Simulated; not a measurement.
## Calculated ⁵⁷Fe Mössbauer parameters for AlAs with Fe replacing Al

Cell: a supercell of AlAs (zinc blende type, F-43m) built from a COD entry, with all atoms left at the host's positions.

Space group F-43m (No. 216); a = 16.9824 Å.

```
site  Wyckoff  site symmetry       x       y       z
  Fe       4a           -43m  0.0000  0.0000  0.0000
 Al2      48h            ..m  0.1667  0.0000  0.1667
 Al5      16e            .3m  0.3333  0.8333  0.1667
 Al9      16e            .3m  0.6667  0.6667  0.3333
Al15      24f           2.mm  0.5000  0.6667  0.5000
As28      16e            .3m  0.0833  0.9167  0.0833
As29      24g           2.mm  0.2500  0.9167  0.2500
As33      48h            ..m  0.5833  0.7500  0.4167
As41      16e            .3m  0.4167  0.5833  0.4167
As54       4c           -43m  0.7500  0.2500  0.7500
```

One atom of each set is listed; the run and its k-mesh use a cell of 54 atoms with edges of 12.01, 12.01, 12.01 Å.

The numbers come from a DFT calculation (PBE, plane waves and PAW, scalar-relativistic, collinear spin, 420 eV cutoff, Γ-centred 2×2×2 k-points, Fermi–Dirac smearing 0.01 eV, cell charge -1). Start moments as typed (μB): 4 on each Fe, none on the rest.

Isomer shifts (against α-Fe) follow from the electron density at the nucleus, δ = α(ρ − ρ₀), with α = -0.366 mm s⁻¹ a₀³ and ρ₀ = 14904.00 a₀⁻³ from a line fitted to 10 measured compounds at this level of theory (rms miss 0.11 mm/s). ΔE_Q = ½eQV_zz(1 + η²/3)^½ with Q = 0.160 b for the 14.4 keV state. B_c is the Fermi-contact field along the atom's own moment; orbital and dipolar fields are not included.

Q: Give the isomer shift and quadrupole splitting and contact field of each Fe site.

A: 

```tsv
site	atoms	first shell	ρ − ρ₀ (a₀⁻³)	δ (mm/s)	ΔE_Q (mm/s)	η	|m| (μB)	B_c (T)
Fe	1	4 As at 2.45 Å	-1.09	0.40	0.00	–	3.04	-12.8
```



The defect repeats with the cell of 54 atoms, so it feels its images: sites between two images don't show the values beside a lone defect, and zeros or small values of η there can come from the images' arrangement. A uniform background compensates the cell's charge. The neighbours have not yet relaxed around the defect (largest force 0.33 eV/Å), so a real crystal will differ. Semilocal functionals underestimate the core's spin polarisation, so contact fields of ionic iron come out too small in magnitude. On Fe B_c is a small difference of large parts, and can be wrong severalfold and even in sign.

The run took 2.3 min of wall time (9 min of CPU time) and 6.5 GiB at its peak, on 4 threads of Arm Neoverse V1 (aarch64; 8 cores open to the job, memory cap 10.0 GiB, no GPU), a shared host with a load of 0.5 a core.
